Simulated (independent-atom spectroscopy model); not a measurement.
Microprobe k-ratios of Hf₂InPd₂

Material: Hf₂InPd₂, density 12.057 g/cm³ (from a DFT-relaxed cell). k-ratios are calculated against notional pure-element standards by Monte Carlo with 8000 tracks; absorption is included, secondary fluorescence is not, and H to Be give no line.

Input settings:

```yaml
task: "epma"
elements: ["Hf", "In", "Pd"]
counts: [2, 1, 2]
density: 12.057   # g/cm^3
beam_energy: 20.0   # keV
take_off_angle: 40   # deg
```

Beam 20 keV at normal incidence, take-off angle 40°.

```
 line  mass share (%)  k-ratio  k / mass fraction  escaping fraction  mean depth (nm)
Hf Lα            52.1    0.490               0.94               0.94              170
In Lα            16.8    0.133               0.79               0.64              220
Pd Lα            31.1    0.246               0.79               0.61              230
```

Run: 0.89 s of CPU time on 1 thread of Intel(R) Xeon(R) Processor @ 2.60GHz (shared host), peak memory 0.87 GiB. The time includes the standards where they had not yet been cached.
